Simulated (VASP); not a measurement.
# A VASP study of MgO (PBE + D3(BJ)): structure first, properties next

What structure and properties does PBE + D3(BJ) give MgO, and how near are they to the measured ones? The steps: full relaxation (PBE + D3(BJ)), density, ELF and potential (PBE + D3(BJ)), bands along the symmetry lines (PBE + D3(BJ)), total and projected DOS (PBE + D3(BJ)), zone-centre phonons (PBE + D3(BJ)), dielectric tensor and Born charges (PBE + D3(BJ)), independent-particle dielectric function (PBE + D3(BJ)), core levels (PBE + D3(BJ)), bands along the symmetry lines (HSE06) and band structure (TB-mBJ). The start is a cell from a database of measured crystal structures.

Program: VASP 6.6.1. Level of theory: PBE with D3(BJ); plane waves and PAW (Mg, O), in the first sound run; inputs show where later runs differ. Results are calculated unless marked as measured.

**What experiment says.**

For MgO, rock salt (commercial single-crystal MgO(001) substrate), “Fully strained epitaxial Ti1-xMgxN(001) layers” (2019, arxiv:1901.10525) gives, by XRD reciprocal space map, 113 reflection: lattice constant a (cubic lattice constant of substrate) 4.212 ± 0.001 Å.

For MgO, rocksalt (bulk crystal), “Electronic structure of alkaline earth and post-transition metal oxides” (2009, arxiv:0908.1581) quotes earlier work: band gap (literature experimental gap) 7.83 eV [Literature value based on experiment; other listed experimental values range from 7.7 to …].

For MgO, rocksalt (wedged single crystal slab, 295 K), “Infrared Optical Properties of Ferropericlase (Mg1-xFexO): Experiment and Theory” (2007, arxiv:0704.2267) gives, by infrared reflectance, oscillator fit: ε∞ (high-frequency dielectric constant) 2.95 ± 0.1; infrared mode (TO phonon at Gamma (T1u)) 396.5 cm⁻¹.

Most raw output is cut from this account.

**1. The structure**

Before any relaxation, the start is as follows. Symmetry: Fm-3m, No. 225, cubic system. Conventional cell: a = 4.212 Å, b = 4.212 Å, c = 4.212 Å, α = 90.00°, β = 90.00°, γ = 90.00°. Nearest to Mg lie 6 O at 2.11 Å. Nearest to O lie 6 Mg at 2.11 Å. Farther neighbours and most contacts between anions are not listed.

Structure file:

```xyz
2
Lattice="0.0000 2.1061 2.1061 2.1061 0.0000 2.1061 2.1061 2.1061 0.0000" Properties=species:S:1:pos:R:3 pbc="T T T"
Mg    0.0000    0.0000    0.0000
O     2.1061    2.1061    2.1061
```

**2. Full relaxation (PBE + D3(BJ))**

The start need not lie at this functional's minimum. ISIF = 3 frees volume, shape and positions, and EDIFFG sets the threshold on forces and stress at which the search stops. PBE, the usual starting point, adds the gradient of the density. A dispersion term adds the long-range attraction that semilocal functionals lack. D3 with Becke-Johnson damping keeps a finite attraction at short range.

File INCAR:

```
SYSTEM = MgO
PREC = Accurate
ENCUT = 520
EDIFF = 1E-06
NELM = 100
ISMEAR = 0
SIGMA = 0.05
LREAL = .FALSE.
ALGO = Normal
GGA = PE
IVDW = 12
NBANDS = 10
LORBIT = 11
LWAVE = .FALSE.
LCHARG = .FALSE.
KPAR = 2
IBRION = 2
NSW = 60
ISIF = 3
EDIFFG = -0.01
```

File POSCAR:

```
MgO
1.0
    0.0000000000      2.1060700000      2.1060700000
    2.1060700000      0.0000000000      2.1060700000
    2.1060700000      2.1060700000      0.0000000000
Mg O
1 1
Direct
    0.0000000000      0.0000000000      0.0000000000
    0.5000000000      0.5000000000      0.5000000000
```

File KPOINTS:

```
Automatic mesh
0
Gamma
9 9 9
0 0 0
```

The projector-augmented-wave data sets are Mg and O (PBE family, release 64).

Launch:

```
$ mpirun -np 2 vasp_std
```

Wall time 12 s (2 MPI ranks of AMD EPYC 7R43, shared host); peak memory 0.24 GiB; 22 s of CPU time.

The gap is read on the k-mesh alone, so it is an upper bound where the band edges lie off the mesh. The run keeps the 48 symmetry operations of its start, so it cannot find a distortion of lower symmetry.

The steps of the relaxation:

| step | energy less that of the first step (eV) | largest force (eV/Å) | pressure (GPa) | volume (Å³) |
| --- | --- | --- | --- | --- |
| 1 | 0.0000 | 0.0000 | -1.23 | 18.68 |
| 2 | -0.0005 | 0.0000 | 0.46 | 18.49 |
| 3 | -0.0006 | 0.0000 | 0.00 | 18.54 |

| conventional cell, symmetrised | before | after | change |
| --- | --- | --- | --- |
| a (Å) | 4.212 | 4.201 | -0.3 % |
| b (Å) | 4.212 | 4.201 | -0.3 % |
| c (Å) | 4.212 | 4.201 | -0.3 % |
| volume (Å³/atom) | 9.34 | 9.27 | -0.8 % |

The relaxed structure:

```cif
data_structure
_symmetry_space_group_name_H-M 'P 1'
_symmetry_Int_Tables_number 1
_cell_length_a 2.9708
_cell_length_b 2.9708
_cell_length_c 2.9708
_cell_angle_alpha 60.000
_cell_angle_beta 60.000
_cell_angle_gamma 60.000
_cell_volume 18.54
loop_
_atom_site_label
_atom_site_type_symbol
_atom_site_fract_x
_atom_site_fract_y
_atom_site_fract_z
_atom_site_occupancy
Mg1 Mg 0.00000 0.00000 0.00000 1
O2 O 0.50000 0.50000 0.50000 1
```

This step gave:

```
electrons                       : 8
bands                           : 10
irreducible k-points            : 35
symmetry operations             : 48
free energy (TOTEN)             : -12.49 eV
Fermi energy                    : 3.471 eV
pressure                        : 0.001188 GPa
metallic                        : no
valence top at k                : 0, 0, 0
conduction bottom at k          : 0, 0, 0
least direct gap at k           : 0, 0, 0
SCF cycles over all ionic steps : 22
gap on the k-mesh               : 4.801 eV
least direct gap on the k-mesh  : 4.801 eV
```

It ends with forces that vanish by symmetry and a pressure of 0.00 GPa. The volume lies -0.8 % from that of the database's start, which holds the thermal and zero-point expansion of its experiment.

**3. Density, ELF and potential (PBE + D3(BJ))**

A single point on the relaxed cell gives a clean self-consistent state, with density, ELF and potential written out.

Edit INCAR of step 2 so:

```diff
@@ -14,7 +14,5 @@
 LWAVE = .FALSE.
-LCHARG = .FALSE.
-KPAR = 2
-IBRION = 2
-NSW = 60
-ISIF = 3
-EDIFFG = -0.01
+LCHARG = .TRUE.
+ISIF = 2
+LELF = .TRUE.
+LVHAR = .TRUE.
```

File POSCAR:

```
MgO
1.0
    0.0000000000      2.1006853663      2.1006853663
    2.1006853663      0.0000000000      2.1006853663
    2.1006853663      2.1006853663      0.0000000000
Mg O
1 1
Direct
    0.0000000000      0.0000000000      0.0000000000
    0.5000000000      0.5000000000      0.5000000000
```

KPOINTS is that of step 2.

Launch:

```
$ mpirun -np 2 vasp_std
```

It took 9.2 s on 2 MPI ranks; peak memory 0.18 GiB.

This step gave:

```
SCF cycles : 12
pressure   : -0.003833 GPa
```

Valence electrons inside each PAW sphere by angular momentum. Sphere charges, by row:

| atom | s (e) | p (e) | d (e) | tot (e) |
| --- | --- | --- | --- | --- |
| Mg1 | 0.15 | 0.181 | 0.081 | 0.412 |
| O2 | 1.542 | 3.565 | 0 | 5.108 |

ELF in the ac plane of the conventional cell at fractional y = 0.000, with atoms of Mg and O within 0.2 Å of it. It is the smooth field of the valence electrons, not physical close to the nuclei.

Ten even steps from '0' (0.00) to '9' (0.81), each cell a mean:
```
00169987998400
00137999985200
43114799862124
87421366521258
99741112102689
89973000015899
58984000026997
79984000016998
99852000013799
98621244311479
65212588742136
21026899974111
00158998997300
00269975898400
```
Columns run along a (4.2 Å), rows up along c (4.2 Å), edges of the conventional cell, whose origin can differ from the input's. Atoms in or near the plane, at fractional coordinates: Mg at (0.00, 0.00), Mg at (0.50, 0.50), O at (0.50, 0.00), O at (0.00, 0.50).

Valence density in the ac plane of the conventional cell at fractional y = 0.000, with atoms of Mg and O within 0.2 Å of it. It is the smooth field of the valence electrons, not physical close to the nuclei.

Ten even steps from '0' (0.0 e/Å³) to '9' (7.5 e/Å³), each cell a mean:
```
00000268510000
00000123200000
00000000000000
00000000000000
21000000000001
63100000000025
96200000000038
85100000000026
32000000000012
00000000000000
00000000000000
00000012100000
00000256310000
00000389620000
```
Columns run along a (4.2 Å), rows up along c (4.2 Å), edges of the conventional cell, whose origin can differ from the input's. Atoms in or near the plane, at fractional coordinates: Mg at (0.00, 0.00), Mg at (0.50, 0.50), O at (0.50, 0.00), O at (0.00, 0.50).

Electrostatic potential energy in the ac plane of the conventional cell at fractional y = 0.000, with atoms of Mg and O within 0.2 Å of it. With pseudopotentials it is smooth inside the atoms' cores, unlike the true potential.

Values in eV, 14 rows by 14 columns, each cell a mean:
```
-23 -19 -13  -3   0 -19 -48 -49 -39  -6   0  -7 -16 -21
-17 -15  -7  -1   2  -2 -19 -25 -10   1   1  -3 -11 -16
 -8  -5  -2   1   2   2   0  -1   1   2   2   0  -3  -7
 -1   0   2   2   1  -1  -3  -4  -2   0   2   2   1   0
 -9  -2   2   2  -2  -7 -13 -14 -11  -5   0   2   1  -6
-44 -26  -2   0  -5 -15 -19 -21 -18 -11  -2   1 -10 -39
-46 -44  -9  -1  -8 -17 -23 -24 -21 -14  -4  -1 -25 -49
-49 -39  -6   0  -7 -16 -21 -23 -19 -13  -3   0 -19 -48
-25 -10   1   1  -3 -11 -16 -17 -15  -7  -1   2  -2 -19
 -1   1   2   2   0  -3  -7  -8  -5  -2   1   2   2   0
 -4  -2   0   2   2   1   0  -1   0   2   2   1  -1  -3
-14 -11  -5   0   2   1  -6  -9  -2   2   2  -2  -7 -13
-21 -18 -11  -2   1 -10 -39 -44 -26  -2   0  -5 -15 -19
-24 -21 -14  -4  -1 -25 -49 -46 -44  -9  -1  -8 -17 -23
```
Columns run along a (4.2 Å; values clipped at the 3rd and 97th percentile), rows up along c (4.2 Å), edges of the conventional cell, whose origin can differ from the input's. Atoms in or near the plane, at fractional coordinates: Mg at (0.00, 0.00), Mg at (0.50, 0.50), O at (0.50, 0.00), O at (0.00, 0.50).

In this run the pressure is 0.00 GPa, small enough to go on.

**4. Bands along the symmetry lines (PBE + D3(BJ))**

Levels along the symmetry lines show where the bands peak and cross; KPOINTS_OPT computes them in the converged potential.

File INCAR:

```
SYSTEM = MgO
PREC = Accurate
ENCUT = 520
EDIFF = 1E-06
NELM = 100
ISMEAR = 0
SIGMA = 0.05
LREAL = .FALSE.
ALGO = Normal
GGA = PE
IVDW = 12
NBANDS = 16
LORBIT = 11
LWAVE = .FALSE.
LCHARG = .FALSE.
KPAR = 2
```

POSCAR is that of step 3.

KPOINTS is that of step 3.

File KPOINTS_OPT:

```
Line mode
16
Line-mode
Reciprocal
  0.00000000   0.00000000   0.00000000 GAMMA
  0.50000000   0.00000000   0.50000000 X

  0.50000000   0.00000000   0.50000000 X
  0.50000000   0.25000000   0.75000000 W

  0.50000000   0.25000000   0.75000000 W
  0.37500000   0.37500000   0.75000000 K

  0.37500000   0.37500000   0.75000000 K
  0.00000000   0.00000000   0.00000000 GAMMA

  0.00000000   0.00000000   0.00000000 GAMMA
  0.50000000   0.50000000   0.50000000 L

  0.50000000   0.50000000   0.50000000 L
  0.62500000   0.25000000   0.62500000 U

  0.62500000   0.25000000   0.62500000 U
  0.50000000   0.25000000   0.75000000 W

  0.50000000   0.25000000   0.75000000 W
  0.50000000   0.50000000   0.50000000 L

  0.50000000   0.50000000   0.50000000 L
  0.37500000   0.37500000   0.75000000 K

  0.62500000   0.25000000   0.62500000 U
  0.50000000   0.00000000   0.50000000 X
```

Launch:

```
$ mpirun -np 2 vasp_std
```

It took 32 s on 2 MPI ranks; peak memory 0.23 GiB; 56 s of CPU time.

This step gave:

- bands: 16
- Fermi energy: 3.564 eV
- pressure: -0.01798 GPa
- least gap on mesh and path: 4.801 eV
- least direct gap on mesh and path: 4.801 eV

Electronic bands along the path, in eV, zero at the valence-band top; v1 is the highest filled band, c1 the lowest empty one:

| point | v3 | v2 | v1 | c1 | c2 |
| --- | --- | --- | --- | --- | --- |
| Γ | 0.00 | 0.00 | 0.00 | 4.80 | 15.84 |
| 0.53 of the way | -2.83 | -0.81 | -0.81 | 8.42 | 10.92 |
| X | -4.12 | -1.36 | -1.36 | 9.13 | 10.05 |
| 0.47 of the way | -3.85 | -1.85 | -1.55 | 9.92 | 10.84 |
| W | -2.98 | -2.98 | -1.78 | 11.70 | 11.70 |
| 0.47 of the way | -3.36 | -2.72 | -1.50 | 10.78 | 12.03 |
| K | -3.52 | -2.73 | -1.15 | 10.13 | 11.86 |
| 0.47 of the way | -3.12 | -1.35 | -0.45 | 8.52 | 11.95 |
| Γ | 0.00 | 0.00 | 0.00 | 4.80 | 15.84 |
| 0.53 of the way | -2.89 | -0.38 | -0.38 | 7.31 | 12.53 |
| L | -4.65 | -0.66 | -0.66 | 7.95 | 12.69 |
| 0.53 of the way | -4.12 | -1.86 | -0.88 | 9.46 | 12.34 |
| U | -3.52 | -2.73 | -1.15 | 10.13 | 11.86 |
| 0.53 of the way | -3.36 | -2.72 | -1.50 | 10.78 | 12.03 |
| W | -2.98 | -2.98 | -1.78 | 11.70 | 11.70 |
| 0.47 of the way | -3.95 | -2.07 | -1.05 | 9.91 | 12.22 |
| L | -4.65 | -0.66 | -0.66 | 7.95 | 12.69 |
| 0.47 of the way | -4.24 | -1.64 | -0.83 | 9.18 | 12.41 |
| K | -3.52 | -2.73 | -1.15 | 10.13 | 11.86 |
| jump to U | -3.52 | -2.73 | -1.15 | 10.13 | 11.86 |
| 0.47 of the way | -3.94 | -1.87 | -1.30 | 9.57 | 10.64 |
| X | -4.12 | -1.36 | -1.36 | 9.13 | 10.05 |

Of the projections kept (Mg, O), the largest for each band there; the rest of the weight can lie on other orbitals:

| point | v3 | v2 | v1 | c1 | c2 |
| --- | --- | --- | --- | --- | --- |
| Γ | O 0.98 | O 0.98 | O 0.98 | O 0.52 | Mg 1.00 |
| X | O 0.84 | O 0.93 | O 0.93 | Mg 1.00 | Mg 0.90 |
| W | O 0.87 | O 0.87 | O 0.89 | O 0.68 | O 0.68 |
| K | O 0.86 | O 0.86 | O 0.94 | Mg 0.68 | Mg 0.67 |
| Γ | O 0.98 | O 0.98 | O 0.98 | O 0.52 | Mg 1.00 |
| L | O 0.79 | O 0.96 | O 0.96 | Mg 0.62 | O 0.72 |

The path finds the gap of the mesh within 0.02 eV, so the mesh comes close to both band edges.

**5. Total and projected DOS (PBE + D3(BJ))**

Here the states are counted by energy and projected on the atoms. The mesh is finer than in the run before.

Edit INCAR of step 4 so:

```diff
@@ -5,3 +5,3 @@
 NELM = 100
-ISMEAR = 0
+ISMEAR = -5
 SIGMA = 0.05
@@ -16 +16,2 @@
 KPAR = 2
+NEDOS = 2001
```

POSCAR is that of step 4.

File KPOINTS:

```
Automatic mesh
0
Gamma
13 13 13
0 0 0
```

Launch:

```
$ mpirun -np 2 vasp_std
```

Elapsed: 23 s, on 2 MPI ranks; peak memory 0.23 GiB; 41 s of CPU time.

Numbers from this step:

```yaml
irreducible_k_points: 84
fermi_energy: 3.245 eV
pressure: -0.01757 GPa
```

The density of states has structure finer than the step of the table below, so its rows give means over 1 eV, whole bins alone (the curve runs from -12.0 to 12.7 eV). Peaks (eV: height): total -3.7: 2.63, -0.7: 2.95, 10.2: 0.986, 12.1: 1.76; O p -3.6: 1.24, -0.7: 2.06, 12.1: 0.548; Mg p -3.7: 0.102, -1.3: 0.0746, 9.9: 0.0693, 11.9: 0.0611; Mg s -3.6: 0.134, 10.2: 0.097, 12.1: 0.122, 12.5: 0.185; Mg d -3.6: 0.0221, -0.7: 0.0644, 9.9: 0.0625, 12.1: 0.119.

States under -12.0 eV and over 12.7 eV are left out. The density of states by energy, zero at the valence-band top; means over each step; values in states/eV/cell:

| energy (eV) | total | O p | Mg p | Mg s | Mg d | O s |
| --- | --- | --- | --- | --- | --- | --- |
| -6 | 0 | 0 | 0 | 0 | 0 | 0 |
| -5 | 0.0189 | 0.00826 | 7.5e-5 | 0.00189 | 2.0e-4 | 4.1e-5 |
| -4 | 1.26 | 0.589 | 0.0407 | 0.0707 | 0.0102 | 0.0107 |
| -3 | 0.756 | 0.381 | 0.0236 | 0.0330 | 0.00677 | 0.0127 |
| -2 | 1.06 | 0.619 | 0.0399 | 0.0147 | 0.0111 | 0.00663 |
| -1 | 2.48 | 1.67 | 0.0505 | 0.00990 | 0.0413 | 0.00277 |
| 0 | 0.416 | 0.302 | 0.00554 | 1.2e-4 | 0.00487 | 1.6e-4 |
| 1 | 0 | 0 | 0 | 0 | 0 | 0 |
| 2 | 0 | 0 | 0 | 0 | 0 | 0 |
| 3 | 0 | 0 | 0 | 0 | 0 | 0 |
| 4 | 0 | 0 | 0 | 0 | 0 | 0 |
| 5 | 0.0101 | 7.4e-4 | 9.5e-5 | 0.00217 | 0 | 0.00232 |
| 6 | 0.0529 | 0.00719 | 0.00126 | 0.00986 | 7.1e-5 | 0.0106 |
| 7 | 0.120 | 0.0212 | 0.00533 | 0.0186 | 5.4e-4 | 0.0202 |
| 8 | 0.337 | 0.0490 | 0.0331 | 0.0298 | 0.00247 | 0.0435 |
| 9 | 0.518 | 0.0793 | 0.0516 | 0.0345 | 0.0124 | 0.0488 |
| 10 | 0.875 | 0.117 | 0.0620 | 0.0628 | 0.0550 | 0.0418 |
| 11 | 0.628 | 0.104 | 0.0227 | 0.0665 | 0.0498 | 0.0126 |
| 12 | 1.32 | 0.366 | 0.0439 | 0.112 | 0.0926 | 0.00415 |

The gap on this mesh is 4.80 eV. In the top eV of the valence band the largest shares in the PAW spheres are O p 70 %; in the lowest eV of the conduction band, O s 22 %, Mg s 21 % and O p 9 %. The rest lies in smaller channels or between the spheres.

**6. Zone-centre phonons (PBE + D3(BJ))**

Zone-centre modes test whether the atoms sit at a minimum within this cell. IBRION = 6 takes the force constants from differences of forces between displaced cells, so the forces must be tight.

File INCAR:

```
SYSTEM = MgO
PREC = Accurate
ENCUT = 520
EDIFF = 1E-08
NELM = 100
ISMEAR = 0
SIGMA = 0.05
LREAL = .FALSE.
ALGO = Normal
GGA = PE
IVDW = 12
NBANDS = 10
LORBIT = 11
LWAVE = .FALSE.
LCHARG = .FALSE.
KPAR = 2
IBRION = 6
NFREE = 2
POTIM = 0.015
ISIF = 2
NSW = 1
```

POSCAR is that of step 5.

File KPOINTS:

```
Automatic mesh
0
Gamma
9 9 9
0 0 0
```

Launch:

```
$ mpirun -np 2 vasp_std
```

The job ended after 41 s (2 MPI ranks; peak memory 0.25 GiB).

The last energy, forces, stress and levels in OUTCAR belong to the last displaced cell, not to the cell of POSCAR.

Numbers from this step:

```
bands                     : 10
irreducible k-points      : 35
pressure of the cell      : 0.003312 GPa
largest force of the cell : 0 eV/Å
```

Transverse limit, no LO-TO splitting. Modes at Γ, with each element's share of the kinetic energy:

| mode | frequency (cm⁻¹) | symmetry | Mg % | O % |
| --- | --- | --- | --- | --- |
| 1 | -0.1 | acoustic | 60 | 40 |
| 2 | -0.1 | acoustic | 60 | 40 |
| 3 | -0.1 | acoustic | 60 | 40 |
| 4 | 402.4 | T1u | 40 | 60 |
| 5 | 402.4 | T1u | 40 | 60 |
| 6 | 402.4 | T1u | 40 | 60 |

Displacements in mode 5 (402.4 cm⁻¹), the largest set to 1:
```
Mg1  0.00  0.00 -0.66
O2   0.00  0.00  1.00
```

The three acoustic modes lie within 0.1 cm⁻¹ of zero, and all others are real. By the characters of their eigenvectors the optical modes sort into (cm⁻¹) infrared active: T1u 402.

**7. Dielectric tensor and Born charges (PBE + D3(BJ))**

The response to a static field gives the electronic dielectric tensor and the Born charges. It needs tightly converged orbitals, hence the small EDIFF.

Edit INCAR of step 6 so:

```diff
@@ -6,3 +6,3 @@
 ISMEAR = 0
-SIGMA = 0.05
+SIGMA = 0.01
 LREAL = .FALSE.
@@ -16,6 +16,2 @@
 KPAR = 2
-IBRION = 6
-NFREE = 2
-POTIM = 0.015
-ISIF = 2
-NSW = 1
+LEPSILON = .TRUE.
```

POSCAR is that of step 6.

File KPOINTS:

```
Automatic mesh
0
Gamma
13 13 13
0 0 0
```

Launch:

```
$ mpirun -np 2 vasp_std
```

Run time: 2.8 min. Hardware: 2 MPI ranks; peak memory 0.4 GiB; 5.3 min of CPU time.

Energies printed during the response cycles are not total energies of the cell.

This step gave:

- irreducible k-points: 84
- Fermi energy: 3.362 eV
- pressure: 0.003642 GPa

Electronic dielectric tensor with local fields:

```
3.12 0.00 0.00
0.00 3.12 0.00
0.00 0.00 3.12
```

Born effective charge (e), principal values of the symmetric part by kind of site:

| atom | atoms with these values | low | middle | high | mean |
| --- | --- | --- | --- | --- | --- |
| Mg1 | 1 | 1.97 | 1.97 | 1.97 | 1.97 |
| O2 | 1 | -1.97 | -1.97 | -1.97 | -1.97 |

In full for O2:

```
-1.97  0.00  0.00
 0.00 -1.97  0.00
 0.00  0.00 -1.97
```

The Born charges sum to zero; the printed set may have that rule imposed, so this is no test. Born charges and mode vectors give each infrared mode its dipole; summed over the modes, dipole squared over frequency squared adds 6.57 to the electronic 3.12, for a mean static constant of 9.69. With one infrared mode the Lyddane-Sachs-Teller relation, LO/TO = (ε0/ε∞)^½, puts the longitudinal line at 708 cm⁻¹. The mean Born charge of O, -1.97 e, lies near its nominal -2, though a dynamic charge doesn't by itself measure how ionic a bond is.

(Part 1 of 2 ends here.)

[Lines on the potential files, build, host, timing and source positions are cut from VASP's logs without a mark.]

[Logs are printed without paths, hosts, clocks, repeated set-up lines and the standing remarks that a program may print on its own settings, such as how far it seeks lower states.]

[Hosts, paths, dates, database ids (printed as entryN), source tags and the programs' standing remarks are cut or masked in the printed files.]

[A measured line is paired with the nearest computed mode of its activity, which favours agreement.]

[In band tables of VASP the shares of atoms and orbitals are scaled to a sum of 1 inside the atoms' spheres.]
